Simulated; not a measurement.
Ti3Nb:

```xyz
4
Lattice="-1.9776 1.9776 4.4915 1.9776 -1.9776 4.4915 1.9776 1.9776 -4.4915" Properties=species:S:1:pos:R:3 pbc="T T T"
Nb    0.0000    0.0000    0.0000
Ti    0.0000    0.0000    4.4915
Ti    1.9776    0.0000    2.2458
Ti    0.0000    1.9776    2.2458
```

The cell comes from a database or a generator and needn't be the stable form of this composition.

Base run:

- Program: an electronic-structure code
- Functional: PBEsol
- Potentials or basis: all-electron LAPW, scalar-relativistic
- Cutoff: 216 eV
- Density cutoff: 865 eV
- Basis error allowed: 0.002 eV/atom
- k mesh: 9 × 9 × 9
- Occupations: fermi-dirac, width 0.05 eV
- Spin: no spin polarisation

Its results: pressure -5.0 GPa.

Q: After a change of settings the same cell gave: pressure -0.8 GPa. Which change was it?
A. functional from PBEsol to LDA
B. basis error allowed from 0.002 eV/atom to 0.001 eV/atom
C. functional from PBEsol to r2SCAN

A: C.

Not every run made on this cell is shown here.

Timing: 4 timed runs behind this (inputs of 4 atoms) needed 34 to 40 s of wall time each, on 2 threads of Arm Neoverse V1. Of these: PBEsol single point, 34 s; r2SCAN band structure, 40 s. This isn't a like-for-like benchmark. The hosts were shared, so the times are rough. The program was a development build.
